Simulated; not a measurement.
ScAg (Pm-3m): lattice vibrations

```yaml
crystal:
  lattice:
    - [3.38361, 0.00000, 0.00000]
    - [0.00000, 3.38361, 0.00000]
    - [0.00000, 0.00000, 3.38361]
  atoms:
    - { symbol: Sc, position: [0.50000, 0.50000, 0.50000] }
    - { symbol: Ag, position: [0.00000, 0.00000, 0.00000] }
```

Computed, not measured; unless marked otherwise by PBEsol, all-electron LAPW, scalar-relativistic. k mesh 10×10×10, Fermi-Dirac smearing of 0.080 eV, basis error target 1 meV/atom. The cell was relaxed by PAW under this functional.

Atoms are displaced by 0.01 Å in the smallest supercells that hold the wave vectors of a 2×2×2 mesh. Negative values stand for unstable modes.

Question: What are the phonon energies at the solved wave vectors, in meV?

Answer: 

```json
{"q": "0.000 0.000 0.000", "point": "Gamma", "modes (meV)": "20.68 (×3)"}
{"q": "0.500 0.000 0.000", "point": "X", "modes (meV)": "10.62, 11.34 (×2), 18.32 (×2), 27.03"}
{"q": "0.500 0.500 0.000", "point": "M", "modes (meV)": "2.70 (×2), 10.81, 15.38, 26.12 (×2)"}
{"q": "0.500 0.500 0.500", "point": "R", "modes (meV)": "8.70 (×3), 26.29 (×3)"}
```

Question: Is the structure dynamically stable at these wave vectors?

Answer: Yes, no mode is unstable there, though one zone-boundary mode is very soft; wave vectors off this mesh aren't tested.

Question: How do the optical zone-centre modes decompose, and which are active?

Answer: Point group m-3m: Γ_opt = T1u.

```tsv
label	meV	activity	mostly
T1u	20.68	IR	Sc (71 %)
```

In a metal the activity is that of symmetry alone; free carriers screen the infrared modes.

Question: How well do frozen-core PAW files reproduce these all-electron values?

Answer: With a cutoff of 420 eV and displacements of 0.0025 Å, the r.m.s. difference over the modes is 0.1 cm⁻¹; the largest difference is 22.1 (PAW) against 21.8 cm⁻¹ (LAPW).

Question: The cell is scaled evenly to 38.157 and 39.319 Å³ (from 38.738), with free atoms relaxed and the shape held. What are the mode Grüneisen parameters γ = −d ln ω/d ln V?

Answer: For the highest mode, 223.9 cm⁻¹ in the small cell and 212.2 in the large one give γ ≈ 1.79. From the change of the dynamical matrix on each mode:

```tsv
point	cm⁻¹	γ
Gamma	166.8	2.12
X	85.7	2.39
X	91.5	1.96
X	147.8	1.54
X	218.0	1.80
M	21.8	-2.73
M	87.2	2.07
M	124.0	2.17
M	210.7	1.98
R	70.1	3.24
R	212.1	1.64
```

Weighted by the modes' heat capacities at 300 K, the mean on this mesh is 1.38; it moves with the q mesh, and a coarse one overweights the zone boundary. Rows under −0.05 (1 here) are modes that soften under compression and pull towards negative thermal expansion.

Limits of these numbers: responses of metals move with mesh and smearing; a very soft zone-boundary mode, near an instability or sensitive to the mesh; the frozen-core PAW files of the compared runs were fitted under PBE, their cores solved anew for this functional.

Of two of the runs behind this (PBEsol phonon), the shorter took 2.9 min of wall time and the longer 17 min, on one thread of Arm Neoverse V2. Launch command: `dft run input.yaml --threads 1 --pin off --max-ram 3072MiB --backend cpu --events-out ev --progress --plain --runs-dir out`. The hosts were shared with other jobs. The program was a development build.
